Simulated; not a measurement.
# Ga: from pressures at one cell to lattice constants

```cif
data_structure
_symmetry_space_group_name_H-M 'C2/c'
_symmetry_Int_Tables_number 15
_cell_length_a 2.7660
_cell_length_b 8.0530
_cell_length_c 3.3320
_cell_angle_alpha 90.000
_cell_angle_beta 92.020
_cell_angle_gamma 90.000
_cell_volume 74.17
loop_
_atom_site_label
_atom_site_type_symbol
_atom_site_symmetry_multiplicity
_atom_site_Wyckoff_symbol
_atom_site_fract_x
_atom_site_fract_y
_atom_site_fract_z
_atom_site_occupancy
Ga1 Ga 4 e 0.50000 0.63100 0.25000 1
```

The runs use the primitive cell with vectors (1.383, -4.027, 0.000), (1.383, 4.027, 0.000), (-0.117, 0.000, 3.330) Å, to which the k mesh refers.

Structure: COD 9011089, as refined from experiment and not relaxed.

All-electron LAPW, scalar-relativistic.

Sampling and basis: a Γ-centred 14×14×11 k mesh, Fermi–Dirac smearing of 0.03 eV, basis error target 0.5 meV/atom, no spin polarisation.

With PBE, a Birch–Murnaghan fit over five volumes gives V0 = 19.17 Å³/atom, B0 = 48.6 GPa and B0′ = 5.50. At the listed cell (18.54 Å³/atom) the functionals give these pressures:

| functional | P (GPa) |
| --- | --- |
| PBE | 1.76 |
| LDA | -3.84 |
| PBEsol | -1.85 |
| r²SCAN | -1.30 |

Taking the stiffness at this cell, B = B0 + B0′P = 58.3 GPa, to hold for all functionals, estimate each one's zero-pressure volume for this shape.

Murnaghan's form from the cell, V0 = V (1 − B0′P/B)^(−1/B0′), gives LDA 17.53, PBEsol 18.01, r²SCAN 18.16 Å³/atom, against 19.17 for PBE; in length, LDA -2.9 %, PBEsol -2.1 %, r²SCAN -1.8 % from PBE. Each functional's own stiffness differs, by 20 to 30 % at times, and the shifts of volume are uncertain by as much.

A second LDA run at V/V(cell) = 0.96 gives -1.71 GPa. Use both LDA points to improve its estimate.

The mean modulus over that step is −ΔP/Δln V = 52 GPa. A Murnaghan curve with the same B0′ through both points has B0 = 68 GPa and V0 = 17.32 Å³/atom, which replaces the first estimate of 17.53.

Time and hardware: 17 timed runs behind this (inputs of 2 atoms) needed 63 s to 2.4 min of wall time each (median 78 s), on one thread of various Arm Neoverse and Intel Xeon processors (where recorded). Launch command of the longest: `dft run input.yaml --threads 1 --pin off --max-ram 3072MiB --backend cpu --events-out ev --progress --plain --runs-dir out`. Some hosts were shared, and the program was a development build.
